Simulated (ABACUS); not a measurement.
Crystal: Sn2Ir.

```
CELL_PARAMETERS angstrom
0.00000 3.16900 3.16900
3.16900 0.00000 3.16900
3.16900 3.16900 0.00000
ATOMIC_POSITIONS crystal
Ir 0.00000 0.00000 0.00000
Sn 0.75000 0.75000 0.75000
Sn 0.25000 0.25000 0.25000
```

- Program: ABACUS 3.10.1
- Task: single point
- Functional: PBE
- Potentials or basis: PseudoDojo NC SR 0.4.1 PBE standard
- Cutoff: 993 eV
- Density cutoff: 3973 eV
- Basis: plane waves
- k mesh: 7 × 7 × 7
- Occupations: fermi-dirac, width 0.05 eV
- Spin: no spin polarisation

On this cell: pressure 5.7 GPa; largest force zero by symmetry; band gap on the k mesh none (metal or under the smearing width).

The same run follows on a disturbed copy (atoms moved at random, drawn with an rms of 0.05 Å):

```
Ir Sn
1.0
     0.00000    3.16900    3.16900
     3.16900    0.00000    3.16900
     3.16900    3.16900    0.00000
Ir Sn
1 2
Direct
  0.98567 0.01274 0.99549
  0.75928 0.74769 0.73620
  0.24717 0.25754 0.24594
```

What does the disturbed cell give?

The energy (extrapolated to zero smearing) moves by +10.5 meV/atom; pressure 6.0 GPa; largest force 0.602 eV/Å; band gap on the k mesh none (metal or under the smearing width).

Forces on the atoms (eV/Å):
```
Ir  -0.420  0.357  0.167
Sn   0.562 -0.200 -0.086
Sn  -0.142 -0.158 -0.081
```

Stress tensor (GPa, compression positive):
```
 6.08 -0.08  0.03
-0.08  5.90 -1.09
 0.03 -1.09  5.94
```

Timing: of two timed runs behind this (PBE single point; inputs of 3 atoms), the shorter needed 5.2 s of wall time and the longer 40 s, on 4 MPI ranks of AMD EPYC 9R45 (Zen 5). Launch command: `OMP_NUM_THREADS=1 mpirun -np 4 abacus > log`. The hosts were shared, so the times are rough.
